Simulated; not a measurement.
CaF$_{2}$ (P4/mmm), two-dimensional strain map

Theory: DFT r2SCAN, scalar-relativistic, plane waves, PAW. The runs took a 500 eV cutoff, a Γ-centred 6×6×8 mesh and Gaussian smearing (0.05 eV). No spin polarisation. Energies are free energies at this smearing, counted from the undisturbed cell; pressure is positive in compression.

Zero of the scan (as given, not relaxed at this level; it stands at -3.3 GPa; this form isn't the usual structure):

```xyz
3
Lattice="3.7496 0.0000 0.0000 0.0000 3.7496 0.0000 0.0000 0.0000 3.0229" Properties=species:S:1:pos:R:3 pbc="T T T"
Ca    0.0000    0.0000    1.5114
F     0.0000    1.8748    0.0000
F     1.8748    0.0000    0.0000
```

The cell is strained by p along both x and y and by q along z, fractional coordinates fixed. Points are written (p, q).

p was sampled at -0.080, -0.040, 0.000, 0.040, 0.080 and q at -0.080, -0.040, 0.000, 0.040, 0.080.

**Question.** Where on the computed points is the energy highest, and how high?

**Answer.** At (0.080, 0.080): 212.7 meV/atom.

**Question.** Away from (0, 0), which computed point is lowest?

**Answer.** (0.000, -0.040): 2.9 meV/atom.

The map, in meV/atom:

```
 p \ q  -0.080  -0.040  0.000  0.040  0.080
-0.080   184.4   116.6   92.7  106.4  152.7
-0.040    68.3    19.1    8.6   31.3   82.4
 0.000    40.8     2.9    0.0   26.8   79.2
 0.040    81.0    48.6   48.7   76.1  126.7
 0.080   172.6   141.5  141.0  166.0  212.7
```

Run times: 25 of the runs behind this (r2SCAN single point; inputs of 3 atoms) took 2.7 to 5.1 s of wall time each (median 4.1 s), on one thread of Arm Neoverse V2 or virtual AMD Turin (Zen 5). Launch command: `dft run input.yaml --threads 1 --pin off --max-ram 2560MiB --backend cpu --events-out ev --progress --plain --runs-dir out`. The hosts were shared with other jobs. The program was a development build.
